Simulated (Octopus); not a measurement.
The system is Li2S.

```
CELL_PARAMETERS angstrom
0.00000 2.84450 2.84450
2.84450 0.00000 2.84450
2.84450 2.84450 0.00000
ATOMIC_POSITIONS crystal
S 0.00000 0.00000 0.00000
Li 0.75000 0.75000 0.75000
Li 0.25000 0.25000 0.25000
```

* Program: Octopus 16.4
* Task: single point
* Functional: PBE
* Potentials or basis: pseudodojo_pbe (PseudoDojo 0.5, PBE)
* Grid spacing: 0.139 Å
* k mesh: 8 × 8 × 8
* Occupations: fermi-dirac, width 0.05 eV
* Spin: no spin polarisation

On this cell: largest force zero by symmetry; band gap on the k mesh 3.39 eV, indirect (least direct gap 4.29 eV).

The same run follows on a disturbed copy (atoms moved at random, drawn with an rms of 0.05 Å):

```xyz
3
Lattice="0.0000 2.8445 2.8445 2.8445 0.0000 2.8445 2.8445 2.8445 0.0000" Properties=species:S:1:pos:R:3 pbc="T T T"
S     0.0333    0.0456   -0.0106
Li    4.2608    4.2286    4.2270
Li    1.4309    1.4031    1.4414
```

What does the disturbed cell give?

The energy moves by +5.0 meV/atom; largest force 0.284 eV/Å; band gap on the k mesh 3.34 eV, indirect (least direct gap 4.23 eV).

Forces on the atoms (eV/Å):
```
S   -0.093 -0.268  0.012
Li   0.073  0.168  0.088
Li   0.020  0.100 -0.100
```

A k mesh can miss the band edges.

Cost: of two timed runs behind this (PBE single point; inputs of 3 atoms), the shorter needed 3.4 min of wall time and the longer 27 min, on one thread of Arm Neoverse V2. Launch command: `OMP_NUM_THREADS=1 octopus > out.log`. The hosts were shared, so the times are rough.
